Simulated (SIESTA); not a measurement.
Crystal: BaZn2As2.

```xyz
5
Lattice="-2.0538 2.0538 6.8110 2.0538 -2.0538 6.8110 2.0538 2.0538 -6.8110" Properties=species:S:1:pos:R:3 pbc="T T T"
Ba    0.0000    0.0000    0.0000
As    0.0000    0.0000    4.9228
As    0.0000    0.0000    8.6991
Zn    2.0538    0.0000    3.4055
Zn    0.0000    2.0538    3.4055
```

The cell is a database's computed one.

Base run:

- Program: SIESTA 5.4.2
- Functional: PBEsol
- Potentials or basis: PseudoDojo 0.4 standard (PBEsol files)
- Basis: DZP (energy shift 0.003 Ry; two zetas on semicore shells; d shell added on Ba)
- Grid cutoff: 800 Ry
- Energy shift: 0.003 Ry
- k mesh: 9 × 9 × 9
- Occupations: fermi-dirac, width 0.05 eV
- Spin: no spin polarisation

Its results: band gap on the k mesh none (metal or under the smearing width); pressure -0.4 GPa; largest force 0.492 eV/Å.

**Question.** The run is repeated on the same cell with these changes: functional from PBEsol to LDA; potentials or basis from PseudoDojo 0.4 standard (PBEsol files) to PseudoDojo 0.4 standard (LDA files). What comes out?

**Answer.** Band gap on the k mesh none (metal or under the smearing width); pressure -2.9 GPa; largest force 0.283 eV/Å.

Caveats: this set's barium file shifts pressures by up to 1 GPa against other sets; short orbitals over semicore shells can move pressures by several GPa; the valence orbitals were made in a potential fitted to the semicore shell under them, which widens gaps by tenths of an eV or more; the basis of atomic orbitals isn't converged, which shifts pressures, moduli and gaps; spin-orbit coupling is left out, which moves the levels of the heavy elements (some runs).

Wall time of the runs with 5 atoms in the input: PBEsol single point, 2.2 min on one thread of Intel Xeon 6975P-C (Granite Rapids); LDA band structure, 3.8 min on one thread of AMD EPYC 7R43 (Zen 3). Launch command of the longer: `siesta BaZn2As2.fdf > BaZn2As2.out 2>&1`. Each time covers all that its run computed. The hosts were shared with other jobs, which can slow a run.
